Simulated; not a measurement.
## Clamped-ion strain scan in AlNi₃

Method: DFT PBEsol, scalar-relativistic, plane waves, PAW. Settings: plane waves to 420 eV, k-mesh 14×14×14 (Γ-centred), Gaussian smearing 0.15 eV. Collinear spins, started from moments 0.0, 0.3, 0.3, 0.3 μB in atom order; the magnetic state may not be the lowest. Energies are free energies at this smearing, counted from the undisturbed cell; pressure is positive in compression.

The starting cell (relaxed at this level; it needn't be the usual structure):

```yaml
crystal:
  lattice:
    - [3.51909, 0.00000, 0.00000]
    - [0.00000, 3.51909, 0.00000]
    - [0.00000, 0.00000, 3.51909]
  atoms:
    - { symbol: Al, position: [0.00000, 0.00000, 0.00000] }
    - { symbol: Ni, position: [0.00000, 0.50000, 0.50000] }
    - { symbol: Ni, position: [0.50000, 0.00000, 0.50000] }
    - { symbol: Ni, position: [0.50000, 0.50000, 0.00000] }
```

The cell is strained by ε times the Voigt pattern (1, 1, 0, 0, 0, 0) (xx, yy, zz, yz, xz, xy; engineering shear) with fractional coordinates fixed. The cell is metallic on the mesh throughout.

Task: Over the sampled range (-0.1500 to 0.1125), is the undisturbed cell the lowest point?

Result: Yes, every other sampled point lies higher.

The scan:

| ε | ΔE (meV/atom) |
| --- | --- |
| -0.1500 | 1098.3 |
| -0.0750 | 211.3 |
| 0.0000 | 0.0 |
| 0.1125 | 277.2 |

Time and hardware: 4 of the runs behind this (PBEsol single point; inputs of 4 atoms) took 28 s to 2.7 min of wall time each, on one thread of Arm Neoverse V2. Launch command: `dft run input.yaml --threads 1 --pin off --max-ram 2560MiB --backend cpu --events-out ev --progress --plain --runs-dir out`. The hosts were shared, and the program was a development build.
